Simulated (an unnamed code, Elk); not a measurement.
**Deep levels in TiGa$_{3}$**

```xyz
4
Lattice="-1.8945 1.8945 4.3670 1.8945 -1.8945 4.3670 1.8945 1.8945 -4.3670" Properties=species:S:1:pos:R:3 pbc="T T T"
Ti    0.0000    0.0000    0.0000
Ga    0.0000    0.0000    4.3670
Ga    0.0000    1.8945    2.1835
Ga    1.8945    0.0000    2.1835
```

Atoms are numbered in the order listed.

The cell is COD entry 1522707, as deposited and not checked against the literature; nothing was relaxed.

Spin polarisation is left out, and whether a magnetic state lies lower isn't shown here.

The calculation used DFT, PBE, all-electron APW+lo, Dirac cores, scalar-relativistic bands in Elk 11.2.3 with local patches.

The runs use a Γ-centred 12×12×12 k mesh, Fermi–Dirac smearing of 0.0816 eV, R·Kmax = 8 on the mean sphere radius, lmax = 10, no spin polarisation; the unnamed code's LAPW agrees with Elk's plain run of this crystal in finding no gap (where the two part, Elk's levels and gaps are left out).

Levels are Kohn–Sham eigenvalues in eV below the Fermi level. Cores are solved by the Dirac equation on point nuclei, without Breit or QED terms; the bands are scalar-relativistic. These are initial-state values: measured binding energies are usually larger (except deep s levels of the heaviest atoms), while splittings and shifts carry over better.

Ga2 (sphere radius 2.33 bohr, 29.62 e inside): 1s 10222.4, 2s 1257.24, 2p1/2 1112.38, 2p3/2 1084.73, 3s 143.50, 3p1/2 96.69, 3p3/2 93.07
Ga3 (sphere radius 2.33 bohr, 29.59 e inside): 1s 10222.5, 2s 1257.28, 2p1/2 1112.42, 2p3/2 1084.76, 3s 143.54, 3p1/2 96.73, 3p3/2 93.10

Question: List the core levels of Ti1.

Answer: 1s 4862.4, 2s 531.10, 2p1/2 442.28, 2p3/2 436.51.

Question: What are the spin–orbit splittings of the core shells of Ti1?

Answer: 2p 5.8 eV.

Wall time of the runs with 4 atoms in the input: unnamed code, 3.5 min. They ran on one thread (processor not recorded). The unnamed code was a development build.
